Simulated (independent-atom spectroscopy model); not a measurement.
**Photoelectron survey of Mn₅O₈**

Material: Mn₅O₈, density 4.934 g/cm³ (from a cell in the Crystallography Open Database). Simulated without chemical shifts from Dirac-Slater cross sections, dipole angular factors and TPP-2M paths; analyser transmission is flat. The TPP-2M gap parameter is set to 0, which shortens the paths if the solid is an insulator. At this photon energy non-dipole terms are ignored and TPP-2M is extrapolated. Listed are full shells bound by more than 14 eV, with kinetic energy above 150 eV and area above 1 % of the strongest (a doublet is listed only if both partners pass the cuts on binding and kinetic energy, and then whole if its stronger partner passes 1 %); Auger lines and the 2s levels of N, O and F are left out, and shallow levels are bands in real solids.

Conditions: photon energy 2984.3 eV, 90° between source and analyser.

Peaks as binding energy (eV) (assignment, relative intensity): 47.2 (Mn 3p, 20.2), 82.3 (Mn 3s, 18.0), 532.0 (O 1s, 63.7), 638.7 (Mn 2p3/2, 96.5), 649.9 (Mn 2p1/2, 50.4), 769.1 (Mn 2s, 100.0).

**Question.** How do the shares of the listed intensity compare with the atomic fractions?

**Answer.** Mn: 81.7 % of the intensity, 38.5 % of the atoms; O: 18.3 % of the intensity, 61.5 % of the atoms. Subshell cross sections and mean free paths differ from peak to peak.
